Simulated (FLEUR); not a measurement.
# TiAu4 (I4/m) in FLEUR: band structure with r2SCAN

Aim: the band structure of TiAu4 with r2SCAN.

Everything below comes from runs of FLEUR MaX-R8.1 (later development tree). Logs are shortened: lines on timing, memory, paths and dates and some standing lists are left out, and cuts for length are marked.

### Step 1. The crystal as given

It takes space group I4/m (No. 87, tetragonal). The conventional cell has a = 6.550 Å, b = 6.550 Å, c = 3.964 Å, α = 90.00°, β = 90.00°, γ = 90.00°. Au (site symmetry m) is surrounded by 9 Au at 2.80 to 3.04 Å and 3 Ti at 2.84 to 2.92 Å. Around Ti (site symmetry 4/m) lie 12 Au at 2.84 to 2.92 Å.

The cell comes from a database or a generator and needn't be the stable form of this composition.

### Step 2. Band structure, r2SCAN

inp.xml reads:

```xml
<?xml version="1.0" encoding="UTF-8" standalone="no"?>
<fleurInput fleurInputVersion="0.39">
   <comment>
      TiAu4                                                                                               
   </comment>
   <calculationSetup>
      <cutoffs Kmax="4.1" Gmax="12.7" GmaxXC="12.7" numbands="0"/>
      <scfLoop itmax="80" minDistance="0.0001" maxIterBroyd="30" imix="Anderson" alpha="0.05" precondParam="0.0" spinf="2.0" sdNocoIR="T"/>
      <coreElectrons ctail="F" frcor="F" kcrel="0" coretail_lmax="0"/>
      <xcFunctional name="LibXC" relativisticCorrections="F">
         <LibXCName exchange="mgga_x_r2scan" correlation="mgga_c_r2scan"/>
         <AuxGGA exchange="117" correlation="130"/>
      </xcFunctional>
      <magnetism jspins="1"/>
      <soc l_soc="F" theta="0.0" phi="0.0" spav="F"/>
      <expertModes spex="0" secvar="F"/>
      <geometryOptimization l_f="F" forcealpha="1.0" forcemix="BFGS" epsdisp="0.00001" epsforce="0.00001"/>
      <ldaU l_linMix="F" mixParam="0.05" spinf="1.0"/>
   </calculationSetup>
   <cell>
      <bzIntegration valenceElectrons="88.0" mode="hist" fermiSmearingEnergy="0.00183747">
         <kPointListSelection listName="default-1"/>
         <!-- k-points included here -->
         <xi:include xmlns:xi="http://www.w3.org/2001/XInclude" href="kpts.xml"> </xi:include>
      </bzIntegration>
[... 38 lines left out ...]
         <lo type="SCLO" l="1" n="3" eDeriv="1"/>
         <lo type="SCLO" l="2" n="3" eDeriv="2"/>
         <lo type="SCLO" l="3" n="4" eDeriv="2"/>
      </species>
   </atomSpecies>
   <atomGroups>
      <atomGroup species="Gold (Au)">
         <relPos label="                   1">.3951329600 .2071385800 -.3977284600</relPos>
         <relPos label="                   2">-.3951329600 -.2071385800 .3977284600</relPos>
         <relPos label="                   3">-.2071385800 .3951329600 .1879943800</relPos>
         <relPos label="                   4">.2071385800 -.3951329600 -.1879943800</relPos>
         <force calculate="T" relaxXYZ="TTT"/>
      </atomGroup>
      <atomGroup species="Titanium (Ti)">
         <relPos label="                   5">.0000000000 .0000000000 .0000000000</relPos>
         <force calculate="T" relaxXYZ="TTT"/>
      </atomGroup>
   </atomGroups>
   <output dos="F" band="F" slice="F">
      <checks vchk="F" cdinf="F"/>
      <bandDOS minEnergy="-.5*Htr" maxEnergy="0.5*Htr" sigma="0.015" storeEVData="T"/>
      <vacuumDOS vacdos="F" integ="F" star="F" nstars="0" locx1="0.0" locy1="0.0" locx2="0.0" locy2="0.0" nstm="0" tworkf="0.0"/>
      <unfoldingBand unfoldBand="F" supercellX="1" supercellY="1" supercellZ="1"/>
      <plotting iplot="0" polar="F">
         <plot TwoD="T" vec1="  1.0  0.0  0.0" vec2="  0.0  1.0  0.0" vec3="  0.0  0.0  1.0" zero="  0.0  0.0  0.0" file="plot"/>
      </plotting>
      <chargeDensitySlicing numkpt="0" minEigenval="0.0" maxEigenval="0.0" nnne="0" pallst="F"/>
      <specialOutput eonly="F"/>
      <moessbauerParams electricFieldGradient="T" isomerShift="T" coreHyperfine="T" valenceHyperfine="T"/>
      <magneticCircularDichroism mcd="F" energyLo="-10.0" energyUp="0.0"/>
   </output>
  <!-- We include the file relax.xml here to enable relaxations (see documentation) -->
  <xi:include xmlns:xi="http://www.w3.org/2001/XInclude" href="relax.xml"> <xi:fallback/> </xi:include>
</fleurInput>
```

crystal.txt reads:

```
TiAu4
&input cartesian=F /
-3.2748298730  3.2748298730  1.9818291383
3.2748298730  -3.2748298730  1.9818291383
3.2748298730  3.2748298730  -1.9818291383
1.8897261246
1.0 1.0 1.0

5
79 0.3951329600  0.2071385800  0.6022715400
79 0.6048670400  0.7928614200  0.3977284600
79 0.7928614200  0.3951329600  0.1879943800
79 0.2071385800  0.6048670400  0.8120056200
22 0.0000000000  0.0000000000  0.0000000000

&kpt div1=8 div2=8 div3=8 gamma=T /
```

inp.xml (bands) reads:

```
<?xml version="1.0" encoding="UTF-8" standalone="no"?>
<fleurInput fleurInputVersion="0.39">
   <comment>
      TiAu4                                                                                               
   </comment>
   <calculationSetup>
      <cutoffs Kmax="4.1" Gmax="12.7" GmaxXC="12.7" numbands="0"/>
      <scfLoop itmax="80" minDistance="0.0001" maxIterBroyd="30" imix="Anderson" alpha="0.05" precondParam="0.0" spinf="2.0" sdNocoIR="T"/>
      <coreElectrons ctail="F" frcor="F" kcrel="0" coretail_lmax="0"/>
      <xcFunctional name="LibXC" relativisticCorrections="F">
         <LibXCName exchange="mgga_x_r2scan" correlation="mgga_c_r2scan"/>
         <AuxGGA exchange="117" correlation="130"/>
      </xcFunctional>
      <magnetism jspins="1"/>
      <soc l_soc="F" theta="0.0" phi="0.0" spav="F"/>
      <expertModes spex="0" secvar="F"/>
      <geometryOptimization l_f="F" forcealpha="1.0" forcemix="BFGS" epsdisp="0.00001" epsforce="0.00001"/>
      <ldaU l_linMix="F" mixParam="0.05" spinf="1.0"/>
   </calculationSetup>
   <cell>
      <bzIntegration valenceElectrons="88.0" mode="hist" fermiSmearingEnergy="0.00183747">
         <kPointListSelection listName="path-1"/>
         <!-- k-points included here -->
         <xi:include xmlns:xi="http://www.w3.org/2001/XInclude" href="kpts.xml"> </xi:include>
      </bzIntegration>
[... 39 lines left out ...]
         <lo type="SCLO" l="2" n="3" eDeriv="2"/>
         <lo type="SCLO" l="3" n="4" eDeriv="2"/>
      </species>
   </atomSpecies>
   <atomGroups>
      <atomGroup species="Gold (Au)">
         <relPos label="                   1">.3951329600 .2071385800 -.3977284600</relPos>
         <relPos label="                   2">-.3951329600 -.2071385800 .3977284600</relPos>
         <relPos label="                   3">-.2071385800 .3951329600 .1879943800</relPos>
         <relPos label="                   4">.2071385800 -.3951329600 -.1879943800</relPos>
         <force calculate="T" relaxXYZ="TTT"/>
      </atomGroup>
      <atomGroup species="Titanium (Ti)">
         <relPos label="                   5">.0000000000 .0000000000 .0000000000</relPos>
         <force calculate="T" relaxXYZ="TTT"/>
      </atomGroup>
   </atomGroups>
   <output dos="F" band="T" slice="F">
      <checks vchk="F" cdinf="F"/>
      <bandDOS minEnergy="-.5*Htr" maxEnergy="0.5*Htr" sigma="0.015" storeEVData="T"/>
      <vacuumDOS vacdos="F" integ="F" star="F" nstars="0" locx1="0.0" locy1="0.0" locx2="0.0" locy2="0.0" nstm="0" tworkf="0.0"/>
      <unfoldingBand unfoldBand="F" supercellX="1" supercellY="1" supercellZ="1"/>
      <plotting iplot="0" polar="F">
         <plot TwoD="T" vec1="  1.0  0.0  0.0" vec2="  0.0  1.0  0.0" vec3="  0.0  0.0  1.0" zero="  0.0  0.0  0.0" file="plot"/>
      </plotting>
      <chargeDensitySlicing numkpt="0" minEigenval="0.0" maxEigenval="0.0" nnne="0" pallst="F"/>
      <specialOutput eonly="F"/>
      <moessbauerParams electricFieldGradient="T" isomerShift="T" coreHyperfine="T" valenceHyperfine="T"/>
      <magneticCircularDichroism mcd="F" energyLo="-10.0" energyUp="0.0"/>
   </output>
  <!-- We include the file relax.xml here to enable relaxations (see documentation) -->
  <xi:include xmlns:xi="http://www.w3.org/2001/XInclude" href="relax.xml"> <xi:fallback/> </xi:include>
</fleurInput>
```

Potentials or basis: all-electron, FLAPW.

On the command line:

```
> inpgen -f crystal.txt -profile fastHighL
> # inp.xml edited to the form shown
> fleur_MPI
> fleur_MPI   # second run, on inp.xml (bands)
```

Log:

```text
Welcome to FLEUR        (www.flapw.de)
      MaX-Release 8.1          (www.max-centre.eu)
 func_ids         498         497         498         497
 MetaGGA potential functional detected - V_tau will be computed
 Auxiliary Potential for radial basis: exchange=         117  correlation=         130
The functional 'Re-regularized SCAN exchange by Furness et al' is an exchange functional, it belongs to the 'MGGA' family and is defined in the reference(s):
[1] J. W. Furness, A. D. Kaplan, J. Ning, J. P. Perdew, and J. Sun.,  J. Phys. Chem. Lett. 11, 8208-8215 (2020)
[2] J. W. Furness, A. D. Kaplan, J. Ning, J. P. Perdew, and J. Sun.,  J. Phys. Chem. Lett. 11, 9248-9248 (2020)
The functional 'Re-regularized SCAN correlation by Furness et al' is a correlation functional, it belongs to the 'MGGA' family and is defined in the reference(s):
[1] J. W. Furness, A. D. Kaplan, J. Ning, J. P. Perdew, and J. Sun.,  J. Phys. Chem. Lett. 11, 8208-8215 (2020)
[2] J. W. Furness, A. D. Kaplan, J. Ning, J. P. Perdew, and J. Sun.,  J. Phys. Chem. Lett. 11, 9248-9248 (2020)
 Using same functional for VXC and EXC

 ========== k-point set info ==========
 Selected k-point list: default-1
 k-point list type: mesh
 8 x 8 x 8
 Number of k points: 78

 ------------Calculation Setup---------------------------
 Number of MPI-tasks      :            1
 Number of PE/node        :            1
 Number of OMP-threads    :            1
 Most efficient MPI parallelization for:
           1           2           3           6          13          26          39          78
 Additional eigenvalue parallelization possible
 Number of basis functions:          859
 Approximate size of matrices (H+S) per k-point:         0.011 GB
 --------------------------------------------------------
The functional 'Hammer, Hansen, and Norskov' is an exchange functional, it belongs to the 'GGA' family and is defined in the reference(s):
[... 6 lines left out ...]
 Reset of history
 Reset of history
 Iteration:     1   Distance:      62.13422771 me/bohr^3
The functional 'Hammer, Hansen, and Norskov' is an exchange functional, it belongs to the 'GGA' family and is defined in the reference(s):
[1] B. Hammer, L. B. Hansen, and J. K. Nørskov.,  Phys. Rev. B 59, 7413 (1999)
The functional 'Perdew, Burke & Ernzerhof' is a correlation functional, it belongs to the 'GGA' family and is defined in the reference(s):
[1] J. P. Perdew, K. Burke, and M. Ernzerhof.,  Phys. Rev. Lett. 77, 3865 (1996)
[2] J. P. Perdew, K. Burke, and M. Ernzerhof.,  Phys. Rev. Lett. 78, 1396 (1997)
 Using same functional for VXC and EXC
 Iteration:     2   Distance:      57.51263842 me/bohr^3
The functional 'Hammer, Hansen, and Norskov' is an exchange functional, it belongs to the 'GGA' family and is defined in the reference(s):
[1] B. Hammer, L. B. Hansen, and J. K. Nørskov.,  Phys. Rev. B 59, 7413 (1999)
The functional 'Perdew, Burke & Ernzerhof' is a correlation functional, it belongs to the 'GGA' family and is defined in the reference(s):
[1] J. P. Perdew, K. Burke, and M. Ernzerhof.,  Phys. Rev. Lett. 77, 3865 (1996)
[2] J. P. Perdew, K. Burke, and M. Ernzerhof.,  Phys. Rev. Lett. 78, 1396 (1997)
 Using same functional for VXC and EXC
 Iteration:     3   Distance:      54.55773126 me/bohr^3
The functional 'Hammer, Hansen, and Norskov' is an exchange functional, it belongs to the 'GGA' family and is defined in the reference(s):
[1] B. Hammer, L. B. Hansen, and J. K. Nørskov.,  Phys. Rev. B 59, 7413 (1999)
The functional 'Perdew, Burke & Ernzerhof' is a correlation functional, it belongs to the 'GGA' family and is defined in the reference(s):
[1] J. P. Perdew, K. Burke, and M. Ernzerhof.,  Phys. Rev. Lett. 77, 3865 (1996)
[2] J. P. Perdew, K. Burke, and M. Ernzerhof.,  Phys. Rev. Lett. 78, 1396 (1997)
 Using same functional for VXC and EXC
 Iteration:     4   Distance:      12.44347305 me/bohr^3
The functional 'Hammer, Hansen, and Norskov' is an exchange functional, it belongs to the 'GGA' family and is defined in the reference(s):
[1] B. Hammer, L. B. Hansen, and J. K. Nørskov.,  Phys. Rev. B 59, 7413 (1999)
The functional 'Perdew, Burke & Ernzerhof' is a correlation functional, it belongs to the 'GGA' family and is defined in the reference(s):
[1] J. P. Perdew, K. Burke, and M. Ernzerhof.,  Phys. Rev. Lett. 77, 3865 (1996)
[2] J. P. Perdew, K. Burke, and M. Ernzerhof.,  Phys. Rev. Lett. 78, 1396 (1997)
 Using same functional for VXC and EXC
 Iteration:     5   Distance:       7.40499311 me/bohr^3
The functional 'Hammer, Hansen, and Norskov' is an exchange functional, it belongs to the 'GGA' family and is defined in the reference(s):
[1] B. Hammer, L. B. Hansen, and J. K. Nørskov.,  Phys. Rev. B 59, 7413 (1999)
The functional 'Perdew, Burke & Ernzerhof' is a correlation functional, it belongs to the 'GGA' family and is defined in the reference(s):
[1] J. P. Perdew, K. Burke, and M. Ernzerhof.,  Phys. Rev. Lett. 77, 3865 (1996)
[2] J. P. Perdew, K. Burke, and M. Ernzerhof.,  Phys. Rev. Lett. 78, 1396 (1997)
 Using same functional for VXC and EXC
 Iteration:     6   Distance:       4.68047734 me/bohr^3
The functional 'Hammer, Hansen, and Norskov' is an exchange functional, it belongs to the 'GGA' family and is defined in the reference(s):
[1] B. Hammer, L. B. Hansen, and J. K. Nørskov.,  Phys. Rev. B 59, 7413 (1999)
The functional 'Perdew, Burke & Ernzerhof' is a correlation functional, it belongs to the 'GGA' family and is defined in the reference(s):
[1] J. P. Perdew, K. Burke, and M. Ernzerhof.,  Phys. Rev. Lett. 77, 3865 (1996)
[2] J. P. Perdew, K. Burke, and M. Ernzerhof.,  Phys. Rev. Lett. 78, 1396 (1997)
 Using same functional for VXC and EXC
[... 54 lines left out ...]
[2] J. P. Perdew, K. Burke, and M. Ernzerhof.,  Phys. Rev. Lett. 78, 1396 (1997)
 Using same functional for VXC and EXC
 Iteration:    15   Distance:       0.00552358 me/bohr^3
The functional 'Hammer, Hansen, and Norskov' is an exchange functional, it belongs to the 'GGA' family and is defined in the reference(s):
[1] B. Hammer, L. B. Hansen, and J. K. Nørskov.,  Phys. Rev. B 59, 7413 (1999)
The functional 'Perdew, Burke & Ernzerhof' is a correlation functional, it belongs to the 'GGA' family and is defined in the reference(s):
[1] J. P. Perdew, K. Burke, and M. Ernzerhof.,  Phys. Rev. Lett. 77, 3865 (1996)
[2] J. P. Perdew, K. Burke, and M. Ernzerhof.,  Phys. Rev. Lett. 78, 1396 (1997)
 Using same functional for VXC and EXC
 Iteration:    16   Distance:       0.00188750 me/bohr^3
The functional 'Hammer, Hansen, and Norskov' is an exchange functional, it belongs to the 'GGA' family and is defined in the reference(s):
[1] B. Hammer, L. B. Hansen, and J. K. Nørskov.,  Phys. Rev. B 59, 7413 (1999)
The functional 'Perdew, Burke & Ernzerhof' is a correlation functional, it belongs to the 'GGA' family and is defined in the reference(s):
[1] J. P. Perdew, K. Burke, and M. Ernzerhof.,  Phys. Rev. Lett. 77, 3865 (1996)
[2] J. P. Perdew, K. Burke, and M. Ernzerhof.,  Phys. Rev. Lett. 78, 1396 (1997)
 Using same functional for VXC and EXC
 Iteration:    17   Distance:       0.00161370 me/bohr^3
The functional 'Hammer, Hansen, and Norskov' is an exchange functional, it belongs to the 'GGA' family and is defined in the reference(s):
[1] B. Hammer, L. B. Hansen, and J. K. Nørskov.,  Phys. Rev. B 59, 7413 (1999)
The functional 'Perdew, Burke & Ernzerhof' is a correlation functional, it belongs to the 'GGA' family and is defined in the reference(s):
[1] J. P. Perdew, K. Burke, and M. Ernzerhof.,  Phys. Rev. Lett. 77, 3865 (1996)
[2] J. P. Perdew, K. Burke, and M. Ernzerhof.,  Phys. Rev. Lett. 78, 1396 (1997)
 Using same functional for VXC and EXC
 Iteration:    18   Distance:       0.00030631 me/bohr^3
The functional 'Hammer, Hansen, and Norskov' is an exchange functional, it belongs to the 'GGA' family and is defined in the reference(s):
[1] B. Hammer, L. B. Hansen, and J. K. Nørskov.,  Phys. Rev. B 59, 7413 (1999)
The functional 'Perdew, Burke & Ernzerhof' is a correlation functional, it belongs to the 'GGA' family and is defined in the reference(s):
[1] J. P. Perdew, K. Burke, and M. Ernzerhof.,  Phys. Rev. Lett. 77, 3865 (1996)
[2] J. P. Perdew, K. Burke, and M. Ernzerhof.,  Phys. Rev. Lett. 78, 1396 (1997)
 Using same functional for VXC and EXC
 Iteration:    19   Distance:       0.00009404 me/bohr^3

 ********************************************************************
 Run finished successfully
 Stop message:
   all done
 ********************************************************************
```

Wall time 11 min (1 thread of Intel Xeon at 2.70GHz, shared host); peak memory 0.22 GiB.

What came out:

```yaml
Free_energy: -2096327.6010 eV
Band_gap_along_the_path: none (metal or under the smearing width)
Valence_electrons_inside_the_program's_atomic_spheres: Au 17.35; Ti 10.42 (radii Au 2.45, Ti 2.52 bohr)
```

Levels at the corners of the path, in eV from the Fermi level:
```
point  band 40  band 41  band 42  band 43  band 44  band 45  band 46  band 47  band 48  band 49
    Γ    -3.11    -2.86    -2.83    -0.42     0.19     0.54     0.54     1.14     1.14     2.94
    X    -3.40    -3.30    -3.05    -0.35     0.16     0.19     0.48     0.79     0.96     2.76
    M    -3.07    -3.07    -2.79    -2.61    -2.61     0.78     0.86     0.86     1.01     1.09
    Γ    -3.11    -2.86    -2.83    -0.42     0.19     0.54     0.54     1.14     1.14     2.94
    Z    -3.36    -2.96    -2.35    -2.28    -2.28    -0.73     0.53     0.93     0.97     0.97
    P    -3.44    -2.72    -2.72    -2.69    -2.04     0.39     0.68     0.68     0.78     1.06
    N    -3.38    -3.25    -2.46    -1.87    -1.31     0.08     0.32     0.59     1.09     1.14
   Z1    -3.36    -2.96    -2.35    -2.28    -2.28    -0.73     0.53     0.93     0.97     0.97
    M    -3.07    -3.07    -2.79    -2.61    -2.61     0.78     0.86     0.86     1.01     1.09
    X    -3.40    -3.30    -3.05    -0.35     0.16     0.19     0.48     0.79     0.96     2.76
    P    -3.44    -2.72    -2.72    -2.69    -2.04     0.39     0.68     0.68     0.78     1.06
```

Core levels (eV from the Fermi level):
```
atom                                                                                                                                                                                                                                     levels
1 Au  1s1/2 -80658.0, 2s1/2 -14218.0, 2p1/2 -13630.9, 2p3/2 -11795.1, 3s1/2 -3354.0, 3p1/2 -3090.7, 3p3/2 -2685.6, 4s1/2 -726.5, 3d3/2 -2249.9, 3d5/2 -2162.9, 4p1/2 -614.3, 4p3/2 -517.1, 4d3/2 -333.9, 4d5/2 -315.9, 4f5/2 -81.0, 4f7/2 -77.2
2 Au  1s1/2 -80658.0, 2s1/2 -14218.0, 2p1/2 -13630.9, 2p3/2 -11795.1, 3s1/2 -3354.0, 3p1/2 -3090.7, 3p3/2 -2685.6, 4s1/2 -726.5, 3d3/2 -2249.9, 3d5/2 -2162.9, 4p1/2 -614.3, 4p3/2 -517.1, 4d3/2 -333.9, 4d5/2 -315.9, 4f5/2 -81.0, 4f7/2 -77.2
3 Au  1s1/2 -80658.0, 2s1/2 -14218.0, 2p1/2 -13630.9, 2p3/2 -11795.1, 3s1/2 -3354.0, 3p1/2 -3090.7, 3p3/2 -2685.6, 4s1/2 -726.5, 3d3/2 -2249.9, 3d5/2 -2162.9, 4p1/2 -614.3, 4p3/2 -517.1, 4d3/2 -333.9, 4d5/2 -315.9, 4f5/2 -81.0, 4f7/2 -77.2
4 Au  1s1/2 -80658.0, 2s1/2 -14218.0, 2p1/2 -13630.9, 2p3/2 -11795.1, 3s1/2 -3354.0, 3p1/2 -3090.7, 3p3/2 -2685.6, 4s1/2 -726.5, 3d3/2 -2249.9, 3d5/2 -2162.9, 4p1/2 -614.3, 4p3/2 -517.1, 4d3/2 -333.9, 4d5/2 -315.9, 4f5/2 -81.0, 4f7/2 -77.2
5 Ti                                                                                                                                                                                    1s1/2 -4865.1, 2s1/2 -533.3, 2p1/2 -444.2, 2p3/2 -438.5
```

Caveat: the meta-GGA is that of a development version, with a GGA for the radial functions and cores and without core tails; spin-orbit coupling is left out, which moves the levels of the heavy elements.
